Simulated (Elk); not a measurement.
Crystal: CuI (Marshite).

```xyz
2
Lattice="0.0000 3.0315 3.0315 3.0315 0.0000 3.0315 3.0315 3.0315 0.0000" Properties=species:S:1:pos:R:3 pbc="T T T"
I     0.0000    0.0000    0.0000
Cu    4.5473    4.5473    4.5473
```

Program: Elk 11.2.3 (patched build). Alike in all runs: no spin polarisation; cell as given; k mesh 8 × 8 × 8; smearing fermi-dirac 0.05 eV.

**Question.** Order these runs on this cell by their band gap on the k mesh, lowest first.
A. level LDA; potentials or basis APW+lo; band path G-X-W-K-G-L-U-W-L-K; tasks [0, 21]; muffin-tin radii Cu 2.23, I 2.41 bohr; gmaxvr 14; lmaxapw 9; rgkmax 8
B. level PBE; potentials or basis APW+lo converged; tasks [0, 33, 43, 53]; muffin-tin radii I 2.42, Cu 2.23 bohr; gmaxvr 20; lmaxapw 10; rgkmax 10
C. level TB-mBJ; potentials or basis APW+lo; band path G-X-W-K-G-L-U-W-L-K; tasks [0, 21]; muffin-tin radii Cu 2.23, I 2.41 bohr; gmaxvr 14; lmaxapw 9; rgkmax 8

**Answer.** A (0.94 eV), B (1.12 eV), C (2.27 eV).

Caveats: spin-orbit coupling is left out, which moves the levels of the heavy elements; this is a model potential without an energy functional, so only levels have meaning (some runs).

A k mesh can miss the band edges.

Not every run made on this cell is shown here.

Wall time of the runs with 2 atoms in the input: LDA band structure, 34 s on 2 threads; PBE single point, 2.4 min on 4 threads; TB-mBJ band structure, 5 min on 2 threads. They ran on Arm Neoverse V1. Launch command of the longest: `OMP_NUM_THREADS=2 elk`. Each time covers all that its run computed. The hosts were shared with other jobs.
